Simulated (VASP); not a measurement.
# InGaAs2 (P-4m2) in VASP: notebook, part 2 of 2

VASP 6.6.1.

### Step 4. Single point, PBE0

Input file POSCAR:

```
InGaAs2
1.0
    4.2250012014      0.0000000000      0.0000000000
    0.0000000000      4.2250012014      0.0000000000
    0.0000000000      0.0000000000      5.9621480000
In As Ga
1 2 1
Direct
    0.0000000000      0.0000000000      0.5000000000
    0.0000000000      0.5000000000      0.2315250000
    0.5000000000      0.0000000000      0.7684750000
    0.5000000000      0.5000000000      0.0000000000
```

Input file INCAR.step1:

```
PREC     = Accurate       # precision mode
ENCUT    = 400            # plane-wave cutoff, eV
EDIFF    = 1E-5           # SCF threshold, eV
ISMEAR   = 0              # smearing method
SIGMA    = 0.01           # smearing width, eV
LREAL    = F              # projectors in reciprocal space
LASPH    = T              # aspherical terms in the spheres
NELM     = 100            # most SCF steps
ALGO     = Normal         # electronic algorithm
ISIF     = 2              # what is computed and relaxed
LWAVE    = T              # write WAVECAR
LCHARG   = F              # write CHGCAR
NBANDS   = 26             # bands
NKRED    = 1            
GGA      = PE             # functional
```

Input file INCAR.step2:

```
PREC     = Accurate       # precision mode
ENCUT    = 400            # plane-wave cutoff, eV
EDIFF    = 1E-6           # SCF threshold, eV
ISMEAR   = 0              # smearing method
SIGMA    = 0.01           # smearing width, eV
LREAL    = F              # projectors in reciprocal space
LASPH    = T              # aspherical terms in the spheres
NELM     = 100            # most SCF steps
ALGO     = Normal         # electronic algorithm
ISIF     = 2              # what is computed and relaxed
LWAVE    = F              # write WAVECAR
LCHARG   = F              # write CHGCAR
GGA      = PE             # functional
LHFCALC  = T              # exact exchange
AEXX     = 0.25           # exact-exchange fraction
PRECFOCK = Fast         
NBANDS   = 26             # bands
NKRED    = 1            
ISTART   = 1
```

Input file KPOINTS:

```
regular mesh
0
Gamma
  3 3 2
```

Potentials or basis: VASP PAW PBE potentials, release 64 (In_d, As, Ga_d).

Started as:

```sh
$ cat potpaw_PBE.64/In_d/POTCAR potpaw_PBE.64/As/POTCAR potpaw_PBE.64/Ga_d/POTCAR > POTCAR
$ cp INCAR.step1 INCAR
$ mpirun -np 1 vasp_std > vasp.out
$ cp INCAR.step2 INCAR
$ mpirun -np 1 vasp_std > vasp.out
```

OUTCAR:

```text
PREC = Accurate
   ENCUT = 400
   EDIFF = 1E-6
   ISMEAR = 0
   LREAL = F
   LASPH = T
   NELM = 100
   ISIF = 2
   GGA = PE
   LHFCALC = T
   AEXX = 0.25
   PRECFOCK = Fast
   NKRED = 1
   ISTART = 1

 Found      6 irreducible k-points:

 Following reciprocal coordinates:
            Coordinates               Weight
  0.000000  0.000000  0.000000      1.000000
  0.333333  0.000000  0.000000      4.000000
  0.333333  0.333333  0.000000      4.000000
  0.000000  0.000000  0.500000      1.000000
  0.333333  0.000000  0.500000      4.000000
  0.333333  0.333333  0.500000      4.000000
   k-points           NKPTS =      6   k-points in BZ     NKDIM =     18   number of bands    NBANDS=     26
   number of dos      NEDOS =    301   number of ions     NIONS =      4
   total plane-waves  NPLWV =  31360
   dimension x,y,z NGX =    28 NGY =   28 NGZ =   40
   dimension x,y,z NGXF=    56 NGYF=   56 NGZF=   80
   ions per type =               1   2   1
   NGX,Y,Z   is equivalent  to a cutoff of  11.02, 11.02, 11.15 a.u.
[... 64 lines left out ...]
  ---------------------------------------------------
  free energy    TOTEN  =       -20.56238054 eV

  energy without entropy =      -20.56238054  energy(sigma->0) =      -20.56238054

 E-fermi :   2.9861     XC(G=0):  -7.1755

 val. band max:        2.9352057655   @ k =   0.0000   0.0000   0.0000
 cond. band min:       4.1007973736   @ k =   0.0000   0.0000   0.0000
 fundamental gap:      1.1655916080
 Fermi energy:         2.9861446958

 k-point     1 :       0.0000    0.0000    0.0000
  band No.  band energies     occupation
      1     -14.4946      2.00000
      2     -14.4736      2.00000
      3     -14.4736      2.00000
      4     -14.4453      2.00000
      5     -14.3963      2.00000
      6     -13.2392      2.00000
[... 163 lines left out ...]
     25      11.3292      0.00000
     26      12.0439      0.00000

------------------------ aborting loop because EDIFF is reached ----------------------------------------

  FORCE on cell =-STRESS in cart. coord.  units (eV):
  Direction    XX          YY          ZZ          XY          YZ          ZX
  --------------------------------------------------------------------------------------
  -------------------------------------------------------------------------------------
  Total       -1.3961598     -1.3961598     -2.4974007      0.0000000     -0.0000000      0.0000000
  in kB      -21.0178988    -21.0178988    -37.5960638      0.0000000     -0.0000000      0.0000000
  external PRESSURE =     -26.5439538 kB  Pullay stress =       0.0000000 kB

 VOLUME and BASIS-vectors are now :
 -----------------------------------------------------------------------------
  energy-cutoff  :      400.00
  volume of cell :      106.43
      direct lattice vectors                 reciprocal lattice vectors
     4.225001201  0.000000000  0.000000000     0.236686323  0.000000000  0.000000000
     0.000000000  4.225001201  0.000000000     0.000000000  0.236686323  0.000000000
     0.000000000  0.000000000  5.962148000     0.000000000  0.000000000  0.167724786

 POSITION                                       TOTAL-FORCE (eV/Angst)
 -----------------------------------------------------------------------------------
      0.00000      0.00000      2.98107         0.000000     -0.000000      0.000000
      0.00000      2.11250      1.38039         0.000000      0.000000     -0.087176
      2.11250      0.00000      4.58176         0.000000      0.000000      0.087176
      2.11250      2.11250      0.00000         0.000000     -0.000000      0.000000
 -----------------------------------------------------------------------------------
    total drift:                                0.000026     -0.000162     -0.000016

  FREE ENERGIE OF THE ION-ELECTRON SYSTEM (eV)
  ---------------------------------------------------
  free  energy   TOTEN  =       -20.5623805443 eV

  energy  without entropy=      -20.5623805443  energy(sigma->0) =      -20.56238054
```

OSZICAR.step1:

```text
N       E                     dE             d eps       ncg     rms          rms(c)
DAV:   1     0.240277085074E+03    0.24028E+03   -0.14393E+04   320   0.140E+03
DAV:   2     0.877435904288E+01   -0.23150E+03   -0.22434E+03   338   0.346E+02
DAV:   3    -0.152738745395E+02   -0.24048E+02   -0.23852E+02   404   0.116E+02
DAV:   4    -0.160152304115E+02   -0.74136E+00   -0.73950E+00   350   0.222E+01
DAV:   5    -0.160418515642E+02   -0.26621E-01   -0.26607E-01   440   0.394E+00    0.530E+00
DAV:   6    -0.156490701197E+02    0.39278E+00   -0.64098E-01   438   0.106E+01    0.294E+00
DAV:   7    -0.156147089045E+02    0.34361E-01   -0.31912E-01   472   0.338E+00    0.839E-01
DAV:   8    -0.156158709199E+02   -0.11620E-02   -0.38404E-02   388   0.222E+00    0.320E-01
DAV:   9    -0.156167811754E+02   -0.91026E-03   -0.44436E-03   432   0.926E-01    0.181E-01
DAV:  10    -0.156171125249E+02   -0.33135E-03   -0.63209E-04   346   0.169E-01    0.864E-02
DAV:  11    -0.156172429964E+02   -0.13047E-03   -0.30907E-04   358   0.134E-01    0.474E-02
DAV:  12    -0.156172402734E+02    0.27229E-05   -0.30785E-05   312   0.475E-02
   1 F= -.15617240E+02 E0= -.15616927E+02  d E =-.626877E-03
```

It took 6.3 min on 1 thread of Intel Xeon Platinum 8488C (Sapphire Rapids), shared host; peak memory 0.18 GiB.

These settings aren't checked as converged: the numbers below hold their error.

Results:

| Item | Value |
| --- | --- |
| Free energy | -20.5624 eV |
| Pressure | -2.7 GPa |
| Largest force | 0.087 eV/Å |
| Band gap on the k mesh | 1.17 eV, direct |

Caveat: the k mesh is coarse (spacing up to 0.53 Å⁻¹), so the values aren't converged, least of all with exact exchange; the PAW data sets were made with another functional, which shifts forces and pressure a little; spin-orbit coupling is left out, which moves the levels of the heavy elements.

### Step 5. Single point, PBE0

POSCAR is that of step 4.

INCAR.step1 is that of step 4.

INCAR.step2: that of step 4 with these lines changed.

```diff
@@ -15,3 +15,3 @@
 AEXX     = 0.25           # exact-exchange fraction
-PRECFOCK = Fast         
+PRECFOCK = Low          
 NBANDS   = 26             # bands
```

Input file KPOINTS:

```
regular mesh
0
Gamma
  3 3 3
```

Started as:

```sh
$ cat potpaw_PBE.64/In_d/POTCAR potpaw_PBE.64/As/POTCAR potpaw_PBE.64/Ga_d/POTCAR > POTCAR
$ cp INCAR.step1 INCAR
$ mpirun -np 1 vasp_std > vasp.out
$ cp INCAR.step2 INCAR
$ mpirun -np 1 vasp_std > vasp.out
```

Wall time 2.7 min (1 thread of Intel Xeon Platinum 8488C (Sapphire Rapids), shared host); peak memory 0.18 GiB.

These settings aren't checked as converged: the numbers below hold their error.

What came out:

```
Free energy            : -20.4829 eV
Pressure               : -2.7 GPa
Largest force          : 0.062 eV/Å
Band gap on the k mesh : 1.11 eV, direct
```

Caveat: the k mesh is coarse (spacing up to 0.50 Å⁻¹), so the values aren't converged, least of all with exact exchange; the PAW data sets were made with another functional, which shifts forces and pressure a little; spin-orbit coupling is left out, which moves the levels of the heavy elements.

### Step 6. Single point, PBE0

POSCAR is that of step 5.

INCAR.step1: that of step 5 with these lines changed.

```diff
@@ -1,3 +1,3 @@
 PREC     = Accurate       # precision mode
-ENCUT    = 400            # plane-wave cutoff, eV
+ENCUT    = 520            # plane-wave cutoff, eV
 EDIFF    = 1E-5           # SCF threshold, eV
```

INCAR.step2: that of step 5 with these lines changed.

```diff
@@ -1,3 +1,3 @@
 PREC     = Accurate       # precision mode
-ENCUT    = 400            # plane-wave cutoff, eV
+ENCUT    = 520            # plane-wave cutoff, eV
 EDIFF    = 1E-6           # SCF threshold, eV
@@ -15,3 +15,3 @@
 AEXX     = 0.25           # exact-exchange fraction
-PRECFOCK = Low          
+PRECFOCK = Fast         
 NBANDS   = 26             # bands
```

KPOINTS is that of step 5.

Potentials or basis: VASP PAW PBE potentials, release 64 (In_d, As, Ga_d).

Started as:

```sh
$ cat potpaw_PBE.64/In_d/POTCAR potpaw_PBE.64/As/POTCAR potpaw_PBE.64/Ga_d/POTCAR > POTCAR
$ cp INCAR.step1 INCAR
$ mpirun -np 1 vasp_std > vasp.out
$ cp INCAR.step2 INCAR
$ mpirun -np 1 vasp_std > vasp.out
```

Wall time 5.1 min (1 thread of Intel Xeon Platinum 8488C (Sapphire Rapids), shared host); peak memory 0.23 GiB.

These settings aren't checked as converged: the numbers below hold their error.

What came out:

| Property | Result |
| --- | --- |
| Free energy | -20.4912 eV |
| Pressure | -2.4 GPa |
| Largest force | 0.060 eV/Å |
| Band gap on the k mesh | 1.11 eV, direct |

Caveat: the k mesh is coarse (spacing up to 0.50 Å⁻¹), so the values aren't converged, least of all with exact exchange; the PAW data sets were made with another functional, which shifts forces and pressure a little; spin-orbit coupling is left out, which moves the levels of the heavy elements.

### Step 7. For comparison

An earlier run on the cell as given: functional PBE; potentials or basis VASP PAW PBE potentials, release 64 (In_d, As, Ga_d); cutoff 520 eV; k mesh 6 × 6 × 5; occupations fermi-dirac, width 0.05 eV; no spin polarisation.

* Pressure: 0.1 GPa
* Largest force: 0.052 eV/Å
* Band gap on the k mesh: none (metal or under the smearing width)
